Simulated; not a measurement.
MgSe: the effect of functional

The system is MgSe.

```
CELL_PARAMETERS angstrom
0.00000 3.00800 3.00800
3.00800 0.00000 3.00800
3.00800 3.00800 0.00000
ATOMIC_POSITIONS crystal
Se 0.75000 0.75000 0.75000
Mg 0.00000 0.00000 0.00000
```

The cell comes from a database or a generator and needn't be the stable form of this composition.

The cell isn't the ideal one: volume scaled by 1.04.

Alike in all runs:

```yaml
Program: an electronic-structure code
Task: single point
Potentials_or_basis: all-electron LAPW, scalar-relativistic
Cutoff: 218 eV (chosen from the basis error)
Basis_error_allowed: 0.001 eV/atom
k_mesh: 8 × 8 × 8
Occupations: fermi-dirac, width 0.05 eV
Spin: no spin polarisation
```

```csv
functional,gap on the mesh (eV),pressure (GPa)
LDA,?,?
PBEsol,2.36,-1.7
r2SCAN,3.18,-1.6
```

Question: What does the run with functional LDA give?

Answer: gap on the mesh 2.24 eV; pressure -3.2 GPa.

Runs at the PBE level aren't shown here.

Wall times with 2 atoms in the input: LDA single point, 9.6 s; r2SCAN single point, 10 s; PBEsol single point, 12 s. They ran on one thread of Intel Xeon at 2.7 GHz. This isn't a like-for-like benchmark. The hosts were shared, and the program was a development build.
